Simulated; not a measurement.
The system is FeO2.

```
Fe O
1.0
     1.49585    0.86363    4.92114
    -1.49585    0.86363    4.92114
     0.00000   -1.72726    4.92114
Fe O
1 2
Direct
  0.50000 0.50000 0.50000
  0.23208 0.23208 0.23208
  0.76792 0.76792 0.76792
```

The cell comes from a database or a generator and needn't be the stable form of this composition.

Program: an electronic-structure code. Alike in all runs: task projected density of states; potentials or basis built-in PAW; spin collinear, ferromagnetic start; cell as given; k mesh 10 × 10 × 10; cutoff (eV) 420; smearing fermi-dirac 0.05 eV.

Question: Order these runs on this cell by their pressure, lowest first.
A. level LDA+U; U Fe d U = 4 eV; hubbard projectors ortho-atomic (the default); double counting fll (the default)
B. level LDA+U; U Fe d U = 3 eV; hubbard projectors ortho-atomic (the default); double counting fll (the default)
C. level LDA+U; U Fe d U = 5 eV; hubbard projectors ortho-atomic (the default); double counting fll (the default)
D. level LDA
E. level LDA+U; U Fe d U = 8 eV; hubbard projectors ortho-atomic (the default); double counting fll (the default)

Answer: D (-29.5 GPa), B (-24.3 GPa), A (-11.2 GPa), C (-9.7 GPa), E (-5.1 GPa).

Caveats: a cell with one magnetic atom can't hold antiferromagnetic order, which such compounds often take; the PAW data sets come from PBE, with cores solved anew for the run's functional, which leaves a small shift of forces and pressure; the density of states is complete only up to the lowest level of the last band computed; the magnetic or orbital state may not be the lowest (some runs); forces of over 1 eV/Å show positions far from the minimum, so gaps and moduli don't describe the material at rest (some runs); the pressure on the cell as given is tens of GPa (some runs); semilocal functionals often make such compounds metallic where correlation or magnetic order opens a gap, which also shifts bond lengths (some runs).

Cost: 5 timed runs behind this (inputs of 3 atoms) needed 19 s to 6.3 min of wall time each (median 2.7 min), on 2 threads of Arm Neoverse V1. Launch command: `dft run input.yaml --threads 2 --pin off --max-ram 5632MiB --backend cpu --events-out ev --progress --plain --runs-dir out`. The hosts were shared, so the times are rough. The program was a development build.
